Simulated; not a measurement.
## What spin–orbit coupling does to the bands of SbAs

```xyz
2
Lattice="2.0127 1.1621 3.6123 -2.0127 1.1621 3.6123 0.0000 -2.3241 3.6123" Properties=species:S:1:pos:R:3 pbc="T T T"
Sb    0.0000    0.0000    5.4185
As    0.0000    0.0000    0.0000
```

Atom numbers follow the list: Sb1, As2.

The cell is COD entry 9001315, as deposited and not checked against the literature; nothing was relaxed.

Levels of theory: DFT, PBE, all-electron LAPW, scalar-relativistic; DFT, PBE, all-electron LAPW, Dirac equation with spin-orbit coupling.

Numerical set-up: a Γ-centred 11×11×11 k mesh, Fermi–Dirac smearing of 0.05 eV, basis error target 1 meV/atom, no spin polarisation.

Levels between -8 and 4 eV, each run counted from its own valence-band top where it has a gap, else its Fermi level. Scalar levels are listed once for both spins; with the coupling every spinor state is counted. Levels near the edges of the range can cross them.

(1) At Γ (0.000, 0.000, 0.000) the scalar-relativistic levels are -5.15, -2.44, -1.26 (×2), 3.57 (×2). What are they with spin–orbit coupling?

(2) At S2 (0.632, 0.000, 0.368) the scalar-relativistic levels are -5.37, -3.35, -2.77, 3.07, 3.31. What are they with spin–orbit coupling?

Answers

(1) -5.13 (×2), -2.49 (×2), -1.37 (×2), -1.08 (×2), 3.16 (×2), 3.84 (×2).

(2) -5.36 (×2), -3.37 (×2), -2.73 (×2), 2.96 (×2), 3.43 (×2).

Run times: of two timed runs behind this (inputs of 2 atoms), the shorter needed 32 s of wall time and the longer 3 min, on one thread of Intel Xeon 6975P-C (Granite Rapids) or Intel Xeon Platinum 8488C (Sapphire Rapids). Launch command: `dft run input.yaml --threads 1 --pin off --max-ram 2048MiB --backend cpu --events-out ev --progress --plain --runs-dir out`. The hosts were shared, and the program was a development build.
